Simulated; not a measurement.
Space group Pm-3m (No. 221). a = 4.127 Å, b = 4.127 Å, c = 4.127 Å, α = 90.00°, β = 90.00°, γ = 90.00°
| atom | site | symmetry | x | y | z |
| --- | --- | --- | --- | --- | --- |
| Ti | 3c | 4/mm.m | 0.5000 | 0.0000 | 0.5000 |
| Al | 1a | m-3m | 0.0000 | 0.0000 | 0.0000 |
| N | 1b | m-3m | 0.5000 | 0.5000 | 0.5000 |

Equation of state of this Ti₃AlN structure (not necessarily the ground state), with shape and atoms relaxed at each volume where symmetry leaves them free. It has no gap at any of these volumes. Method: DFT PBE, scalar-relativistic, plane waves, PAW.

Settings: cutoff 420 eV, Γ-centred mesh 10×10×10 on the computed 5-atom cell, Gaussian smearing of 0.10 eV; no spin polarisation.

```
V (Å³/atom)  E − E(largest V) (meV/atom)  P (GPa)
     12.368                        66.39    26.90
     12.790                         6.95    18.54
     13.212                       -32.11    11.38
     13.633                       -53.72     5.26
     14.055                       -60.40     0.01
     14.477                       -54.26    -4.49
     14.898                       -37.17    -8.34
     15.460                         0.00   -12.63
```

Question: Fit a third-order Birch–Murnaghan equation, E = E0 + (9V0B0/16)·[(x − 1)³B0' + (x − 1)²(6 − 4x)] with x = (V0/V)^(2/3), to E(V).

Answer: V0 = 14.05 Å³/atom, B0 = 162 GPa, B0' = 4.1.

It was relaxed from a Materials Project cell.

Run time: one of the runs behind this, the PBE cell relaxation (5 atoms in its input), needed 8.1 s of wall time on one thread of AMD EPYC 9R45 (Zen 5), with a peak memory of 0.47 GiB. The command was `dft run input.yaml --threads 1 --pin off --max-ram 2560MiB --backend cpu --events-out ev --progress --plain --runs-dir out`. The host was shared, so the time is rough. The program was a development build.
